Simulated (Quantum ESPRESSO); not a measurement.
Runs of Quantum ESPRESSO 7.5 on ZrSeS. Symmetry: P3m1, No. 156, trigonal system. Conventional cell: a = 3.750 Å, b = 3.750 Å, c = 6.235 Å, α = 90.00°, β = 90.00°, γ = 120.00°. Around Zr (site symmetry 3m) lie 3 S at 2.57 Å and 3 Se at 2.70 Å. Around Se (site symmetry 3m) lie 3 Zr at 2.70 Å. S (site symmetry 3m) is surrounded by 3 Zr at 2.57 Å. The cell comes from a database or a generator and needn't be the stable form of this composition.

```csv
task,level,potentials or basis,form of the LDA correlation,gap on the mesh (eV),pressure (GPa),V0 of scaled cells (Å³/atom),B0 (GPa),largest force (eV/Å)
equation of state,PBEsol,GBRV 1.5 PBEsol,-,-,-,24.55,(a),-
band structure,PBEsol,GBRV 1.5 PBEsol,-,(b),(c),-,-,0.18
equation of state,LDA,GBRV 1.5 LDA,PZ81,-,-,24.00,92,-
band structure,LDA,GBRV 1.5 LDA,PZ81,0.61,-4.4,-,-,0.33
```

Alike in all rows: no spin polarisation; cell as given; k mesh 8 × 8 × 5; cutoff (eV) 612; smearing fermi-dirac 0.05 eV.

Problem. Estimate the missing entries.

Solution. (a) 86; (b) 0.65; (c) -2.5.

Caveats: the cell was scaled at fixed shape and fractional positions, which overstates the stiffness of a crystal with free parameters, most of all of layers and chains (some runs); this functional lacks dispersion, which binds the layers, so the pressure and a relaxed spacing across them are unreliable (some runs).

A k mesh can miss the band edges, and the runs leave out spin-orbit coupling on Se, Zr.

Not every run made on this cell is shown here.

Wall time of the runs with 3 atoms in the input: PBEsol band structure, 68 s; LDA band structure, 75 s; LDA equation of state, 3 min; PBEsol equation of state, 3.1 min. They ran on 2 MPI ranks of Arm Neoverse V2. Launch command of the longest: `OMP_NUM_THREADS=1 mpirun -n 2 pw.x -nk 2 -in pw.in > pw.out`. This isn't a like-for-like benchmark. The hosts were shared, so the times are rough.
